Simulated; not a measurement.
## ZnNi under changes of volume

One of the cells (12.190 Å³/atom); the others are scaled copies at fixed shape and fractional positions:

```
Zn Ni
1.0
     2.75418    0.00000    0.00000
     0.00000    2.75418    0.00000
     0.00000    0.00000    3.21400
Zn Ni
1 1
Direct
  0.50000 0.50000 0.50000
  0.00000 0.00000 0.00000
```

| Property | Result |
| --- | --- |
| Program | unnamed code |
| Functional | revPBE |
| Potentials or basis | built-in PAW |
| Cutoff | 420 eV (not typed: the program's choice for these potentials) |
| k mesh | 10 × 10 × 8 |
| Occupations | fermi-dirac, width 0.05 eV |
| Spin | collinear spin, ferromagnetic start |
| Starting moments | [0.0, 1.0] μB |
| Hubbard terms | Ni d U = 8 eV |

```csv
volume (Å³/atom),energy over the lowest point (meV/atom),pressure (GPa)
11.459,?,?
11.702,11.36,6.9
11.946,3.35,3.7
12.190,0.00,0.8
12.434,0.78,-1.8
12.678,5.29,-4.1
12.921,13.08,-6.1
```

**Question.** What does the run at 11.459 Å³/atom give?

**Answer.** Energy over the lowest point 24.63 meV/atom; pressure 10.6 GPa.

Worked out: A Birch-Murnaghan fit of order 3 (a polynomial in V^(-2/3)) to the other rows has its minimum at 12.26 Å³/atom with B0 = V·E''(V) = 132 GPa and B' = 4.6 at fixed shape and positions, which overstates the stiffness. It gives 24.49 meV/atom at 11.459 Å³/atom, against the run's 24.63, and -dE/dV = 10.5 GPa, against 10.6.

Energies are extrapolated to zero smearing.

Caveats: the magnetic or orbital state may not be the lowest; the PAW data sets come from PBE, with cores solved anew for the run's functional, which leaves a small shift of forces and pressure; the U is typed as a test and isn't derived for this compound; the starting moments weren't kept.

Time and hardware: 7 timed runs behind this (revPBE+U single point; inputs of 2 atoms) took 35 to 58 s of wall time each (median 37 s), on one thread of Arm Neoverse V2. Launch command: `dft run input.yaml --threads 1 --pin off --max-ram 2560MiB --backend cpu --events-out ev --progress --plain --runs-dir out`. The hosts were shared, and the program was a development build.
